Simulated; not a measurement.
## What moves the pressure of LaTe?

```
CELL_PARAMETERS angstrom
0.00000 3.21100 3.21100
3.21100 0.00000 3.21100
3.21100 3.21100 0.00000
ATOMIC_POSITIONS crystal
La 0.00000 0.00000 0.00000
Te 0.50000 0.50000 0.50000
```

Atoms are numbered in the order listed.

The cell is COD entry 1537884, as deposited and not checked against the literature; nothing was relaxed.

These are results of DFT, PBE, all-electron LAPW, scalar-relativistic, not measurements.

Sampling and basis: a Γ-centred 10×10×10 k mesh, Fermi–Dirac smearing of 0.08 eV, basis error target 1 meV/atom, no spin polarisation.

Spin–orbit coupling is off unless a change turns it on.

In this reference run the pressure is 1.9 GPa (positive in compression). Each change below is made alone, on the same k mesh, with fractional coordinates held unless an atom is moved; x, y and z are the Cartesian axes.

**Question.** One change shifts the pressure by +2.7 GPa. Which?
A. functional lda
B. volume scaled by 1.02
C. volume scaled by 0.98
D. xy engineering shear strain of +1.5 %
E. no relativity
F. functional pbesol

**Answer.** E. The others give: functional pbesol, -2.7 GPa; xy engineering shear strain of +1.5 %, 0.0 GPa; volume scaled by 1.02, -1.2 GPa; functional lda, -4.0 GPa; volume scaled by 0.98, +1.3 GPa.

Cost: 7 timed runs behind this (inputs of 2 atoms) took 8 to 54 s of wall time each (median 17 s), on one thread of Arm Neoverse V1 or Intel Xeon 6975P-C (Granite Rapids), where recorded. Launch command: `dft run input.yaml --threads 1 --pin off --max-ram 2048MiB --backend cpu --events-out ev --progress --plain --runs-dir out`. Some hosts were shared with other jobs. The program was a development build.
